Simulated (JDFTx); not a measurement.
Runs of JDFTx 1.7.0 (patched build) on AlP. The structure is cubic, space group F-43m (No. 216). Conventional cell: a = 5.451 Å, b = 5.451 Å, c = 5.451 Å, α = 90.00°, β = 90.00°, γ = 90.00°. P (site symmetry -43m) is surrounded by 4 Al at 2.36 Å. Al (site symmetry -43m) is surrounded by 4 P at 2.36 Å. 

| task | level | potentials or basis | cell | k mesh | cutoff (eV) | smearing | max SCF steps | SCF threshold on the energy | solver of the electrons | further solve for the empty bands | band ratio of the Davidson solver | mesh quality | gap on the mesh (eV) | pressure (GPa) |
| --- | --- | --- | --- | --- | --- | --- | --- | --- | --- | --- | --- | --- | --- | --- |
| single point | PBEsol | SG15-PBE-1.2 with smoothed tails | as given | 4 × 4 × 4 | 1088 | fermi-dirac 0.05 eV | 100 | 1e-09 Ha | scf | yes | - | coarse | (a) | 1.7 |
| single point | LDA | SG15-PBE-1.2 with smoothed tails | as given | 4 × 4 × 4 | 1088 | fermi-dirac 0.05 eV | 100 | 1e-09 Ha | scf | yes | - | coarse | 1.37 | -0.1 |
| single point | PBEsol | PseudoDojo-SR-PBEsol-0.4.1-standard with smoothed tails | as given | 8 × 8 × 8 | 599 | fermi-dirac 0.05 eV | 100 | 1e-09 Ha | scf | yes | - | not flagged | 1.43 | 0.9 |
| single point | LDA | PseudoDojo-SR-LDA-0.4.1-standard with smoothed tails | the cell as VASP's run set it | 8 × 8 × 8 | 653 | gaussian 0.02 eV | 100 | 1e-09 Ha | scf | yes | - | not flagged | 1.44 | -1.2 |
| single point | LDA | PseudoDojo-SR-LDA-0.4.1-standard with smoothed tails | as given | 8 × 8 × 8 | 653 | gaussian 0.02 eV | 100 | 1e-09 Ha | scf | yes | - | not flagged | 1.44 | -1.2 |
| single point | PBEsol | PseudoDojo-SR-PBEsol-0.4.1-standard with smoothed tails | as given | 8 × 8 × 8 | 599 | gaussian 0.1 eV | 100 | 1e-09 Ha | scf | yes | - | not flagged | 1.43 | 0.9 |

Alike in all rows: no spin polarisation.

Question: Estimate the missing entries.

Answer: (a) 1.39.

Caveats: some runs use coarse meshes; the empty levels aren't tightly converged (some runs); the potentials were made for another functional, which shifts forces and pressure (some runs).

A k mesh can miss the band edges.

The runs don't all hold the same shells in valence.

Wall-clock times with 2 atoms in the input: PBEsol single point (3 runs), 17 to 44 s each; LDA single point (3 runs), 24 to 63 s each. They ran on one thread of various AMD EPYC and Arm Neoverse processors. Launch command: `jdftx -c 1 -i AlP.in -o AlP.out`. The times give a sense of scale, and aren't a controlled comparison. The hosts were shared with other jobs.
